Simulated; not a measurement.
Debugging the spin response to a magnetic field of S, space group Fm-3m (the DFT code, driven from Python).

`zeeman_s.py`
```python
import dft as az
import numpy as np
from pymatgen.core import Lattice, Structure
from pymatgen.io.ase import AseAtomsAdaptor

pmg_structure = Structure(
    Lattice([(0.0, 1.99435, 1.99435), (1.99435, 0.0, 1.99435), (1.99435, 1.99435, 0.0)]),
    ["S"],
    [
        (0.0, 0.0, 0.0),
    ],
)
cell = az.Crystal.from_ase(AseAtomsAdaptor.get_atoms(pmg_structure))

job = cell.calculation()
job = job.functional("pbesol", dispersion="d4")
job = job.basis(510)
job = job.kpoints(9)
job = job.occupations("cold")
job = job.correlation("mp2")
job = job.spin("collinear")
rows = []
for tesla in [0, 100, 200, 400]:
    r = (job.magnetic_field(tesla) if tesla else job).run(threads=1).report
    rows.append((tesla, r["magnetization_mub"], r["free_energy_ev"], r["components"].get("e_zeeman", 0.0)))
print("         B (T)      moment muB            F eV  Zeeman term eV")
for row in rows:
    print(f"{str(row[0]):>14s}  {row[1]:14.4f}  {row[2]:14.5f}  {row[3]:14.5f}")
slope = np.polyfit([row[0] for row in rows], [row[1] for row in rows], 1)[0]
print(f"dM/dB = {1000 * slope:.4f} muB per 1000 T per cell")
```

```console
$ python zeeman_s.py
Traceback (most recent call last):
  File "zeeman_s.py", line 24, in <module>
    r = (job.magnetic_field(tesla) if tesla else job).run(threads=1).report
        ~~~~~~~~~~~~~~~~~~~~~~~~~~~~~~~~~~~~~~~~~~~~~~~~~^^^^^^^^^^^
  ...
dft.RefusalError: invalid value for `correlation`: it needs basis.gaussian or hamiltonian.integrals
$ echo $?
1
```
(Library frames cut from the traceback.)

What is wrong, and how is it mended?

The fault: a wavefunction method is asked of a plane-wave crystal. The correction:

```diff
--- before
+++ after
@@ -19,3 +19,2 @@
 job = job.occupations("cold")
-job = job.correlation("mp2")
 job = job.spin("collinear")
```

After the fix:

`python zeeman_s.py` gives:
```text
RunWarning: this spin-polarised run has no starting moment large enough to seed its density, so its SCF can try parallel moments of its own, which can die out, and starts no order whose moments cancel. Behind that start scf.lower_state_search: light tries no other order and makes no probe for moments, and off searches nothing, so another order or size of moments can lie lower. To look for one, give starting moments (crystal.atoms[].spin, magnetization.per_species, [...]
         B (T)      moment muB            F eV  Zeeman term eV
             0          0.0000      -884.08666         0.00000
           100          0.0081      -884.08668        -0.00005
           200          0.0158      -884.08675        -0.00018
           400          0.0284      -884.08701        -0.00066
dM/dB = 0.0705 muB per 1000 T per cell
```
(Warnings from the package without file and line, shortened.)

What to keep in mind:
- Absolute energies stand on the zero of these potentials, so only differences at equal settings mean something. A total without «per atom» is that of the cell as typed.
- Dispersion corrections can be off by several per cent in the lattices of metals, and by several GPa in the pressure at a fixed cell.
- The mesh is modest for a metal, so energies can be off by several to tens of meV an atom and pressures by half a GPa or more; differences at equal mesh fare better.
- This isn't the structure that S takes at ambient conditions.
- Orbital magnetism is left out. The response of a metal hangs strongly on mesh and smearing, and a straight-line fit holds only where the moment is linear in the field.
- Timing: 5.4 s on 1 thread of Arm Neoverse V2 (shared host), peak memory 0.36 GiB.

(Lines on the test bed's own set-up are left out of the output.)
